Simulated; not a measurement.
The system is GaAs.

```xyz
2
Lattice="2.6751 0.0000 0.0000 0.0000 5.2695 0.0000 0.0000 0.0000 2.8221" Properties=species:S:1:pos:R:3 pbc="T T T"
As    0.0000    0.0000    0.0017
Ga    0.0000    2.6347    1.8326
```

Measurements of this composition are mostly on another form, of space group No. 216.

A run of the program on this cell left the log below. Logs are shortened: lines on timing, memory, paths and dates and some standing lists are left out, and cuts for length are marked.

```text
Warning: RAYON_NUM_THREADS=1 ignored (pool sized by the plan → 1); use --threads N
LAPW: plane waves up to 8.244 Å⁻¹, error target 1.0e-3 eV per atom; small_component_spin mean_spin; Ga in spheres of 1.338 Å, 21 of its electrons in bands, Dirac shells []; As in spheres of 1.338 Å, 23 of its electrons in bands, Dirac shells [] (how accurate: hamiltonian.pseudopotentials.lapw.basis_error, Limitations)
Engine: dft, x86_64-unknown-linux-gnu
Pseudopotentials: kind: all_electron
Pseudopotential: As, LAPW, valence charge 23, lapw/all_electron/scalar/gaussian/As, Koelling and Harmon's equation, gaussian nucleus
Pseudopotential: Ga, LAPW, valence charge 21, lapw/all_electron/scalar/gaussian/Ga, Koelling and Harmon's equation, gaussian nucleus
Functional definition: PBE
  parameter kappa = 0.804
  parameter beta = 0.06672455060314922
  exchange = pbe_x(kappa = kappa, mu = beta*pi^2/3)
  correlation = pbe_c(beta = beta)
Crystal: 2 atoms, lattice volume = 39.781 Å³
Basis set: ecut = 258.90908377330527 eV, 377 PW (Γ), exchange–correlation at level 2
Bands: 27, of which v1, the nominal top of the filled ones, is band 22 counted from 1 (21 counted from 0)
Symmetry: 4 space group operations
Space group: Pmm2 (ITA 25), of the structure as read, at distance tolerance 3.4e-5 Å
k-points: 90 of 450 (time reversal used)
Non-local potential: As, projectors of the file, none
Non-local potential: Ga, projectors of the file, none
Initial density: superposition of atomic densities (chi_scale 0.1, normalization cell, long waves kept (reshape's long-wave potential 0.12 eV rms))
Initial wavefunctions: plane waves of lowest kinetic energy (no species holds an atomic orbital)
Functional: x = pbe(κ = 0.804, μ = 0.2195149727645171), c = pbe(β = 0.06672455060314922)
iter 1 solved again at ethr=9.12e-5 eV; its pass at ethr=1.00e-1 eV (dr2=4.01e-2 eV) is discarded
SCF iter   1: F=—  HF=-114423.616038 eV  |F-HF|=—  |Δ(HF+E_count)|=         —  Δρ=1.19e-2  dr2=4.02e-2  ethr=9.12e-5  ⟨swp⟩=3.0  Hψ=16223  notcnv=0
preconditioner: auto → Kerker (q_TF=auto, 2.775 Å⁻¹)  [metal: Δε(μ)=0.066 eV  Ē_g=15.766 eV  σ=0.100 eV  W_gap=0.36  n_scr=16 (ndim 8)  ℏωp=25.0 eV  f_vac=0.000  D(μ)=1.00/eV (n_scr^D=2)]
SCF iter   2: F=—  HF=-114423.595693 eV  |F-HF|=—  |Δ(HF+E_count)|=   2.03e-2  Δρ=7.74e-3  dr2=2.20e-2  ethr=9.12e-5  ⟨swp⟩=2.0  Hψ=7046  notcnv=0
SCF iter   3: F=—  HF=-114423.593360 eV  |F-HF|=—  |Δ(HF+E_count)|=   2.33e-3  Δρ=5.27e-3  dr2=1.05e-2  ethr=5.00e-5  ⟨swp⟩=2.0  Hψ=7036  notcnv=0
SCF iter   4: F=—  HF=-114423.593586 eV  |F-HF|=—  |Δ(HF+E_count)|=   2.25e-4  Δρ=2.09e-3  dr2=2.68e-3  ethr=2.38e-5  ⟨swp⟩=2.0  Hψ=7034  notcnv=0
SCF iter   5: F=—  HF=-114423.593968 eV  |F-HF|=—  |Δ(HF+E_count)|=   3.83e-4  Δρ=7.42e-4  dr2=3.21e-4  ethr=6.09e-6  ⟨swp⟩=2.0  Hψ=7034  notcnv=0
SCF iter   6: F=—  HF=-114423.593692 eV  |F-HF|=—  |Δ(HF+E_count)|=   2.77e-4  Δρ=3.90e-4  dr2=6.83e-5  ethr=7.31e-7  ⟨swp⟩=2.0  Hψ=7034  notcnv=0
iter 7 solved again at ethr=1.49e-8 eV; its pass at ethr=1.55e-7 eV (dr2=6.54e-6 eV) is discarded
SCF iter   7: F=—  HF=-114423.593713 eV  |F-HF|=—  |Δ(HF+E_count)|=   2.13e-5  Δρ=1.21e-4  dr2=6.52e-6  ethr=1.49e-8  ⟨swp⟩=2.0  Hψ=12142  notcnv=0
SCF iter   8: F=—  HF=-114423.593716 eV  |F-HF|=—  |Δ(HF+E_count)|=   2.91e-6  Δρ=1.94e-5  dr2=1.08e-7  ethr=1.48e-8  ⟨swp⟩=3.0  Hψ=7363  notcnv=0
SCF iter   9: F=-114423.593716 eV  HF=-114423.593716 eV  |F-HF|=1.66e-8  |Δ(HF+E_count)|=   3.27e-8  Δρ=5.38e-6  dr2=1.07e-8  ethr=2.47e-10  ⟨swp⟩=2.4  Hψ=7073  notcnv=0
SCF 1 converged in 9 iterations: F = -114423.593716 eV  dr2 = 1.07e-8
SCF converged after 9 iterations
Free energy (F): -114423.593716 eV
Harris-Foulkes:  -114423.593716 eV  (|F-HF|=1.66e-8)
Internal energy: -114423.588754 eV  (E = F + TS)
E sigma→0 (E₀):  -114423.591235 eV
Entropy (-TS):   -0.004962 eV (-2.481 meV/atom)
Fermi energy:    11.528455 eV
--- Per-component energies (eV) ---
  E_band       = -2039.834511
  E_kinetic    = 116836.333341
  E_xc         = -4340.911617
  E_electrostatic = -226919.010478  (all electrons and nuclei)
  E_smearing   = -0.004962  (= −TS)
  E_closure    = 0.000000  (closes the sum)
  E_atoms      = -114416.203472  (free atoms, spherical and without spin; not in F)
  Σ components = -114423.593716   (vs F -114423.593716, Δ=0.00e0)
  Basis errors (estimates in eV, not in F): energy 2.9e-4 per atom: plane waves 2.6e-4 (1.4e-4 summed), levels above the bands 0.0e0, relativity 2.3e-8, radial functions 3.5e-5, core shells 2.1e-10; eigenvalues (radial functions only) 8.0e-6; not estimated: angular momenta, meshes, grids; target (lapw.basis_error) 1.0e-3; muffin-tin radii Ga 1.338 Å, As 1.338 Å
--- Forces (eV/Å), atoms counted from 1 ---
  atom   1  As     0.00000000     0.00000000    -0.06242201
  atom   2  Ga     0.00000000     0.00000000     0.06242254
  max |Σ_I F_I| component: 5.30e-7 eV/Å
--- Stress (GPa, compression-positive) ---
       -1.386050       0.000000       0.000000
        0.000000       0.718909       0.000000
        0.000000       0.000000       0.593029
  P = ⅓ Tr σ = -0.0247 GPa (-0.247 kbar)
--- Band table (eV; the first three rows and the last of 90) ---
  k-point 0: bands = ["-173.9125", "-132.1684", "-117.3024", "-117.2942", "-117.2564", "-82.9106", "-82.9084", "-82.8733", "-24.4006", "-24.3160", "-24.3099", "-24.2963", "-24.2828", "-3.5683", "-3.4515", "-3.2033", "-3.1374", "-3.0871", "-2.1503", "3.8541", "6.0825", "15.3816", "17.1470", "18.5297", "19.3418", "21.5830", "22.7116"]
  k-point 1: bands = ["-173.9125", "-132.1684", "-117.3025", "-117.2942", "-117.2564", "-82.9111", "-82.9084", "-82.8733", "-24.3960", "-24.3131", "-24.3118", "-24.2986", "-24.2826", "-3.5521", "-3.4236", "-3.2231", "-3.1361", "-3.0986", "-1.9467", "4.0594", "6.3148", "13.2859", "17.3230", "18.2999", "18.6295", "21.9769", "23.2852"]
  k-point 2: bands = ["-173.9125", "-132.1684", "-117.3027", "-117.2942", "-117.2564", "-82.9123", "-82.9083", "-82.8732", "-24.3857", "-24.3166", "-24.3046", "-24.3044", "-24.2822", "-3.5219", "-3.3467", "-3.2723", "-3.1328", "-3.1274", "-1.3453", "4.6599", "6.9930", "10.2818", "15.5688", "17.0399", "17.8162", "22.2167", "22.7813"]
  k-point 89: bands = ["-173.9124", "-132.1676", "-117.3030", "-117.2960", "-117.2563", "-82.9140", "-82.9075", "-82.8822", "-24.3610", "-24.3139", "-24.3117", "-24.2841", "-24.2622", "-3.4297", "-3.3266", "-3.3239", "-3.1818", "-2.9621", "4.2392", "7.9898", "8.7560", "9.7185", "11.5710", "12.2575", "15.2853", "16.4524", "16.5394"]
```

**Question.** What input gives this log?

**Answer.** Single point with PBE, no spin polarisation. The files as run (others can give the same):

input.yaml
```yaml
crystal:
  lattice:
    - [2.675063, 0.0, 0.0]
    - [0.0, 5.269478, 0.0]
    - [0.0, 0.0, 2.8221]
  atoms:
    - { symbol: As, position: [0.0, 0.0, 0.000613] }
    - { symbol: Ga, position: [0.0, 0.5, 0.649387] }
kpoints:
  mp_grid: { grid: [10, 5, 9] }
scf:
  occupations: { method: gaussian, width: 0.1 }
hamiltonian:
  xc: pbe
  pseudopotentials: { kind: all_electron, lapw: { basis_error: 0.001 } }
output:
  forces: true
  stress: true
  eigenvalues: true
```

Potentials or basis: all-electron LAPW, scalar-relativistic.
The run is started by
```bash
$ dft run input.yaml --threads 1 --pin off --max-ram 3072MiB --backend cpu --events-out ev --progress --plain --runs-dir out
```

Run time: the PBE single point behind this (2 atoms in its input) needed 42 s of wall time on one thread of Intel Xeon at 2.7 GHz, with a peak memory of 0.4 GiB. The host was shared, and the program was a development build.
